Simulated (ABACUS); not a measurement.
The system is YSi2.

```
Y Si
1.0
     3.85000    0.00000    0.00000
    -1.92500    3.33420    0.00000
     0.00000    0.00000    4.14000
Y Si
1 2
Direct
  0.00000 0.00000 0.00000
  0.66667 0.33333 0.50000
  0.33333 0.66667 0.50000
```

* Program: ABACUS 3.10.1
* Task: single point
* Functional: PBE
* Potentials or basis: PseudoDojo NC SR 0.4.1 PBE standard
* Cutoff: 993 eV
* Density cutoff: 3973 eV
* Basis: plane waves
* k mesh: 8 × 8 × 7
* Occupations: fermi-dirac, width 0.05 eV
* Spin: no spin polarisation

On this cell: pressure 10.6 GPa; largest force under 0.003 eV/Å; band gap on the k mesh none (metal or under the smearing width).

The same run follows on a disturbed copy (atoms moved at random, drawn with an rms of 0.05 Å):

```xyz
3
Lattice="3.8500 0.0000 0.0000 -1.9250 3.3342 0.0000 0.0000 0.0000 4.1400" Properties=species:S:1:pos:R:3 pbc="T T T"
Y    -0.0058    0.0028    0.0292
Si    1.9402    1.0937    2.0626
Si    0.0334    2.1954    2.0662
```

Question: What does the disturbed cell give?

Answer: The energy (extrapolated to zero smearing) moves by +4.4 meV/atom; pressure 10.7 GPa; largest force 0.473 eV/Å; band gap on the k mesh none (metal or under the smearing width).

Forces on the atoms (eV/Å):
```
Y    0.132 -0.112 -0.346
Si   0.245 -0.112  0.171
Si  -0.377  0.224  0.176
```

Stress tensor (GPa, compression positive):
```
16.30 -0.90 -0.08
-0.90 15.36  0.07
-0.08  0.07  0.50
```

Caveats: there are fewer bands than atomic start orbitals, so a level may be missed at k points of high symmetry.

Cost: of two timed runs behind this (PBE single point; inputs of 3 atoms), the shorter needed 14 s of wall time and the longer 58 s, on 4 MPI ranks of Intel Xeon Platinum 8375C (Ice Lake). Launch command: `OMP_NUM_THREADS=1 mpirun -np 4 abacus > log`. The hosts were shared with other jobs, which can slow a run.
